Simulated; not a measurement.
## EuO: the effect of functional

Crystal: EuO.

```
CELL_PARAMETERS angstrom
0.00000 2.58898 2.58898
2.58898 0.00000 2.58898
2.58898 2.58898 0.00000
ATOMIC_POSITIONS crystal
Eu 0.00000 0.00000 0.00000
O 0.50000 0.50000 0.50000
```

The cell isn't the ideal one: volume scaled by 1.02.

Alike in all runs:

```yaml
Program: an electronic-structure code
Task: single point
Potentials_or_basis: all-electron LAPW, scalar-relativistic
Basis_error_allowed: 0.001 eV/atom
k_mesh: 9 × 9 × 9
Occupations: fermi-dirac, width 0.05 eV
Spin: collinear spin, ferromagnetic start
Starting_moments: "[7.0, 0.0] μB"
```

Question: One run gave: pressure -13.9 GPa; moment 6.94 μB. Which functional did it use?
A. LDA
B. r2SCAN
C. PBEsol

Answer: A.

```tsv
functional	cutoff	pressure (GPa)	moment (μB)
LDA	286 eV (chosen from the basis error)	-13.9	6.94
PBEsol	287 eV (chosen from the basis error)	-10.2	6.98
r2SCAN	287 eV (chosen from the basis error)	-6.6	6.99
```

Caveats: an open f shell can end in a state above the lowest; a cell with one magnetic atom can't hold antiferromagnetic order, which such compounds often take.

Wall-clock times with 2 atoms in the input: LDA single point, 5.9 s; PBEsol single point, 6 s; r2SCAN single point, 11 s. They ran on 2 threads of AMD EPYC 9R45 (Zen 5). This isn't a like-for-like benchmark. The hosts were shared with other jobs. The program was a development build.
